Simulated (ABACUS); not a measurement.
The system is YHSe.

```
Y Se H
1.0
     3.84093    0.00000    0.00000
    -1.92047    3.32634    0.00000
     0.00000    0.00000    3.91555
Y Se H
1 1 1
Direct
  0.00000 0.00000 0.00000
  0.66667 0.33333 0.50000
  0.33333 0.66667 0.00000
```

The cell comes from a database or a generator and needn't be the stable form of this composition.

* Program: ABACUS 3.10.1
* Task: single point
* Functional: PBE
* Potentials or basis: PseudoDojo NC SR 0.4.1 PBE standard
* Cutoff: 1184 eV
* Density cutoff: 4735 eV
* Basis: plane waves
* k mesh: 8 × 8 × 7
* Occupations: fermi-dirac, width 0.05 eV
* Spin: no spin polarisation

On this cell: pressure 0.2 GPa; largest force under 0.003 eV/Å; band gap on the k mesh 1.60 eV, indirect (least direct gap 2.00 eV).

The same run follows on a disturbed copy (atoms moved at random, drawn with an rms of 0.05 Å):

```xyz
3
Lattice="3.8409 0.0000 0.0000 -1.9205 3.3263 0.0000 0.0000 0.0000 3.9155" Properties=species:S:1:pos:R:3 pbc="T T T"
Y     0.0229   -0.0346    0.0622
Se    1.9148    1.0941    1.9312
H    -0.0031    2.2166   -0.0510
```

Question: What does the disturbed cell give?

Answer: The energy moves by +10.3 meV/atom; pressure 0.5 GPa; largest force 0.613 eV/Å; band gap on the k mesh 1.62 eV, indirect (least direct gap 2.01 eV).

Forces in eV/Å, atoms in the order of the input:
```
Y   -0.207  0.184 -0.546
Se   0.122 -0.070  0.440
H    0.085 -0.115  0.106
```

Stress tensor (GPa, compression positive):
```
 0.55 -0.03  0.11
-0.03  0.45 -0.07
 0.11 -0.07  0.57
```

Caveats: an odd mesh through Γ misses points on the zone boundary, where band edges often lie.

Of two timed runs behind this (PBE single point; inputs of 3 atoms), the shorter needed 10 s of wall time and the longer 51 s, on 4 MPI ranks of Intel Xeon Platinum 8581C (Emerald Rapids). Launch command: `OMP_NUM_THREADS=1 mpirun -np 4 abacus > log`. The hosts were shared, so the times are rough.
